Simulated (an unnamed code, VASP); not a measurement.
## BN: VASP beside the unnamed code

```
N B
1.0
     1.25112    0.72234    3.37293
    -1.25112    0.72234    3.37293
     0.00000   -1.44467    3.37293
N B
1 1
Direct
  0.66724 0.66724 0.66724
  0.00033 0.00033 0.00033
```

The cell is a database's computed one.

Alike in both runs: task relaxation of cell and atoms; functional PBE; k mesh 12 × 12 × 12; occupations fermi-dirac, width 0.05 eV; no spin polarisation.

|  | VASP | unnamed code |
| --- | --- | --- |
| version | VASP 6.6.1 | unnamed code |
| potentials or method | VASP PAW PBE potentials, release 64 (N, B) | unnamed-code PAW |
| plane-wave cutoff (eV) | 600 | 420 |
| valence electrons in the cell | 8 | 8 |

The unnamed code gave:

```
gap on the k mesh at the Fermi level, each at its own relaxed structure (eV) : 4.39
relaxed volume (Å³/atom)                                                     : 11.42
relaxed cell length with the largest relative difference (Å)                 : 4.424
energy change over the relaxation (meV/atom)                                 : -11
```

Which values does VASP return?

gap on the k mesh at the Fermi level, each at its own relaxed structure (eV): 4.48; relaxed volume (Å³/atom): 10.56; relaxed cell length with the largest relative difference (Å): 4.125; energy change over the relaxation (meV/atom): -8.

One of these differences is far larger than is usual between the two programs; its cause wasn't traced.

Caveats: the volume moved by over 15 %; the plane-wave basis is chosen anew once the cell has moved, so the energies of steps on either side of that aren't comparable (unnamed code); the pressure holds a Pulay correction of +0.5 GPa for the finite cutoff (unnamed code). Expect the measured gap to be larger: semilocal functionals such as PBE lack the derivative discontinuity. A k mesh can miss the band edges.

Time and hardware:

|  | VASP | unnamed code |
| --- | --- | --- |
| wall time | not given | 67 s |
| run on | 1 core | 2 threads |
| processor | Intel Xeon Platinum 8259CL (Skylake/Cascade Lake) | Arm Neoverse V1 |
| launch command | `mpirun -np 1 vasp_std > vasp.out` | `dft run input.yaml --threads 2 --pin off --max-ram 5632MiB --backend cpu --events-out ev --progress --plain --runs-dir out` |

Each run was timed once on a shared host, so it is rough. The unnamed code's time covers its whole relaxation, of 25 steps. The unnamed code was a development build. These times show the scale of the cost.
